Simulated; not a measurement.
NbRh: how the free axis answers a strain

NbRh, P4/mmm, a = 2.863 Å, c = 3.874 Å. The structure is a COD entry; whether it is the stable form wasn't checked. The program: PBE, PAW, 420 eV, Γ-centred 14×14×12 mesh on 2 atoms, Gaussian smearing 0.10 eV; no spin polarisation. Series: biaxial strain in the a-b plane, c and atoms relaxed; x is the strain in per cent. y is the change of c in per cent of 3.874 Å.

```tsv
x (%)	y (%)
-4.5	4.23
-3.0	2.81
-1.5	1.48
0.0	0.00
1.5	-1.51
3.0	-2.83
4.5	?
```

Fit y = c1 x + c2 x² to the other rows, say what c1 measures, and predict the missing y.

Least squares on the rows shown. y = −0.9503 x − 0.002039 x². With no stress along c, c1 = −2C13/C33 = -0.950. At x = 4.5 the fit asked for gives -4.32 %. The run gave -4.16 %, so the fit is 0.16 % too low, 1.9 % of the span of the series, against an rms of 0.05 % on the fitted rows. The row lies outside the fitted range. With a term in x³ added, a fit to the same known rows predicts -4.18 %, so most of the miss is curvature that the known rows already hold.

Wall times with 2 atoms in the input, where recorded: PBE single point, 5.2 s; PBE cell relaxation (6 runs), 27 to 34 s each. They ran on one thread (processor not recorded). Each time covers all that its run computed. The program was a development build.
